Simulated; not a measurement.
**Ca2HN: a single-point run**

Aim: the field gradients at the nuclei of Ca2HN, from a sound single-point run.

The COD entry's cell or inner coordinates are ideal or old and differ from later refinements, so a difference from it is no clean test against experiment.

Program: an electronic-structure code. Level of theory: DFT, PBE, plane-wave PAW, default files, scalar-relativistic. These are calculated values, not measurements.

1 further run of the same task is left out (it didn't finish).

**1. The structure to begin with**

Symmetry: Fd-3m, No. 227, cubic system. The conventional cell has a = 10.130 Å, b = 10.130 Å, c = 10.130 Å, α = 90.00°, β = 90.00°, γ = 90.00°. Ca (site symmetry 3m) has 3 N at 2.53 Å and 3 H at 2.53 Å as nearest neighbours. Around H (site symmetry -3m) lie 6 Ca at 2.53 Å. N (site symmetry -3m) is surrounded by 6 Ca at 2.53 Å.

As a file:

```
CELL_PARAMETERS angstrom
0.00000 5.06500 5.06500
5.06500 0.00000 5.06500
5.06500 5.06500 0.00000
ATOMIC_POSITIONS crystal
Ca 0.87500 0.87500 0.87500
Ca 0.87500 0.37500 0.37500
Ca 0.87500 0.87500 0.37500
Ca 0.37500 0.87500 0.37500
Ca 0.37500 0.87500 0.87500
Ca 0.37500 0.37500 0.37500
Ca 0.87500 0.37500 0.87500
Ca 0.37500 0.37500 0.87500
H 0.62500 0.62500 0.62500
H 0.12500 0.62500 0.62500
H 0.62500 0.62500 0.12500
H 0.62500 0.12500 0.62500
N 0.12500 0.12500 0.12500
N 0.62500 0.12500 0.12500
N 0.12500 0.12500 0.62500
N 0.12500 0.62500 0.12500
```

**2. The calculation**

Contents of input.yaml:

```yaml
crystal:
  lattice:
    - [0.0, 5.065, 5.065]
    - [5.065, 0.0, 5.065]
    - [5.065, 5.065, 0.0]
  atoms:
    - { symbol: Ca, position: [0.875, 0.875, 0.875] }
    - { symbol: Ca, position: [0.875, 0.375, 0.375] }
    - { symbol: Ca, position: [0.875, 0.875, 0.375] }
    - { symbol: Ca, position: [0.375, 0.875, 0.375] }
    - { symbol: Ca, position: [0.375, 0.875, 0.875] }
    - { symbol: Ca, position: [0.375, 0.375, 0.375] }
    - { symbol: Ca, position: [0.875, 0.375, 0.875] }
    - { symbol: Ca, position: [0.375, 0.375, 0.875] }
    - { symbol: H, position: [0.625, 0.625, 0.625] }
    - { symbol: H, position: [0.125, 0.625, 0.625] }
    - { symbol: H, position: [0.625, 0.625, 0.125] }
    - { symbol: H, position: [0.625, 0.125, 0.625] }
    - { symbol: "N", position: [0.125, 0.125, 0.125] }
    - { symbol: "N", position: [0.625, 0.125, 0.125] }
    - { symbol: "N", position: [0.125, 0.125, 0.625] }
    - { symbol: "N", position: [0.125, 0.625, 0.125] }
kpoints:
  mp_grid: { grid: [1, 1, 1] }
scf:
  occupations: { method: fermi_dirac, width: 0.05 }
  max_iter: 80
hamiltonian:
  xc: pbe
  pseudopotentials: { kind: paw }
output:
  forces: true
  stress: true
  populations: true
  efg:
    quadrupole_moments_barn: { Ca: -0.0408, H: 0.00285783, "N": 0.02044 }
    contact_densities: true
```

Run with:

```bash
> dft run input.yaml --threads 1 --pin off --max-ram 2560MiB --backend cpu --events-out ev --progress --plain --runs-dir out
```

**Question.** How will this run end, and is anything wrong with its input?

The run converged and reported no error. It gives a largest force of 2.5 eV/Å, which is large; a structure far from rest gives such values too, whatever the setting.

Look at the input: kpoints.mp_grid.grid is [1, 1, 1]. Band dispersion is ignored when only one k-point is used.

Run again and compare: set kpoints.mp_grid.grid to [5, 5, 5].

Of two timed runs behind this (inputs of 16 atoms), the shorter needed 2.8 s of wall time and the longer 12 s, on one thread of Intel Xeon Platinum 8375C (Ice Lake). The hosts were shared with other jobs. The program was a development build.
